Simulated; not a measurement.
# YVO₄: gradients before and after relaxing the atoms

Start: a COD entry, taken as it stands.

```
Y V O
1.0
    -3.55915    3.55915    3.14465
     3.55915   -3.55915    3.14465
     3.55915    3.55915   -3.14465
Y V O
2 2 8
Direct
  0.75000 0.25000 0.50000
  0.00000 0.00000 0.00000
  0.50000 0.50000 0.00000
  0.25000 0.75000 0.50000
  0.51000 0.32580 0.18420
  0.07580 0.39160 0.31580
  0.14160 0.32580 0.81580
  0.07580 0.76000 0.68420
  0.24000 0.92420 0.31580
  0.67420 0.49000 0.81580
  0.60840 0.92420 0.68420
  0.67420 0.85840 0.18420
```

Atoms are numbered from 1 in the order listed; like atoms form one site, named after its first atom.

Method: Kohn–Sham DFT, PBE, plane waves and PAW, scalar-relativistic, 420 eV cutoff, Γ-centred 5×5×5 k-points, Fermi–Dirac smearing 0.02 eV.

The largest force at the start is 0.23 eV/Å. Relaxing the ions at fixed cell moves them by 0.007 Å at most (atom 6, O) and 0.005 Å rms.

```tsv
site	atom	moved (Å)	first shell before	first shell after	V_zz before (10²¹ V/m²)	η before
Y	1	0.000	8 O at 2.30–2.43 Å	8 O at 2.29–2.44 Å	4.35	0.00
V	3	0.000	4 O at 1.71 Å	4 O at 1.71 Å	-4.07	0.00
O	5	0.007	1 V at 1.71 Å	1 V at 1.71 Å	1.75	0.97
```

Task: What are V_zz and η after the relaxation?

Result: 

```
site  atom  V_zz after  η after  change of V_zz
   Y     1        4.79     0.00           +0.44
   V     3       -3.84     0.00           +0.23
   O     5        1.78     0.99           +0.03
```

The largest change of V_zz is on Y, from 4.35 to 4.79. In per cent, |V_zz| changes by +10 on Y, -5 on V, +2 on O (all sites that start above 0.5).

Without spin–orbit coupling (the program notes it for Y) the gradients can shift by some per cent, and by up to a factor of two, as the program warns.

Of two timed runs behind this (inputs of 12 atoms), the shorter needed 13 s of wall time and the longer 25 s, on one thread of Arm Neoverse V2. Launch command: `dft run input.yaml --threads 1 --pin off --max-ram 2560MiB --backend cpu --events-out ev --progress --plain --runs-dir out`. The hosts were shared with other jobs. The program was a development build.
